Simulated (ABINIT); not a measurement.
A run of ABINIT 10.8.3 (patched build) is set up as follows.

File run.abi:

```
# Datasets: one volume each
ndtset 7
getwfk -1
scalecart1 3*0.9795861087
scalecart2 3*0.9864848297
scalecart3 3*0.9932883884
scalecart4 3*1.0000000000
scalecart5 3*1.0066227096
scalecart6 3*1.0131594038
scalecart7 3*1.0196128224

# Pseudopotentials
pp_dirpath "./"
pseudos "P.GGA_PBE-JTH.xml, Al.GGA_PBE-JTH.xml"

# Structure
acell 3.8544390642 3.8544390642 3.8544390642 Angstrom
rprim
     0.0000000000     0.7071067812     0.7071067812
     0.7071067812     0.0000000000     0.7071067812
     0.7071067812     0.7071067812     0.0000000000
ntypat 2
znucl 15 13
natom 2
typat 1 2
xred
     0.7500000000     0.7500000000     0.7500000000
     0.0000000000     0.0000000000     0.0000000000

# Plane-wave basis
ecut 20.0
pawecutdg 40.0
pawxcdev 0

# k points
kptopt 1
ngkpt 8 8 8
nshiftk 1
shiftk 0.0 0.0 0.0

# Exchange and correlation
ixc 11
vdw_xc 6

# Bands and occupations
nband 8
occopt 3
tsmear 0.05 eV

# SCF cycle
nstep 100
tolvrs 1.0e-9

# Output
iomode 3
prtwf 1
prtden 0
prteig 0
prtebands 0
enunit 2
```

Potentials or basis: JTH PAW PBE v2.0.

Command:

```sh
$ abinit run.abi > log 2>&1
```

Q: Predict the equilibrium volume.

A: 20.56 Å³/atom.

Q: What does it give for the bulk modulus?

A: 86 GPa.

Q: Predict the pressure derivative of the bulk modulus.

A: 4.1.

Energy against volume, from the lowest point:
```
volume (Å³/atom)  energy (meV/atom)
          19.031              34.50
          19.436              17.92
          19.841               7.00
          20.246               1.18
          20.651               0.00
          21.056               3.01
          21.461               9.78
```

Caveat: pressures at fixed basis lie under the slope of the energies. Zero-point motion and thermal expansion aren't in these numbers.

Run time: the PBE+D3 equation of state behind this (2 atoms in its input) took 52 s (wall time) on one thread of Arm Neoverse V1. The host was shared with other jobs.
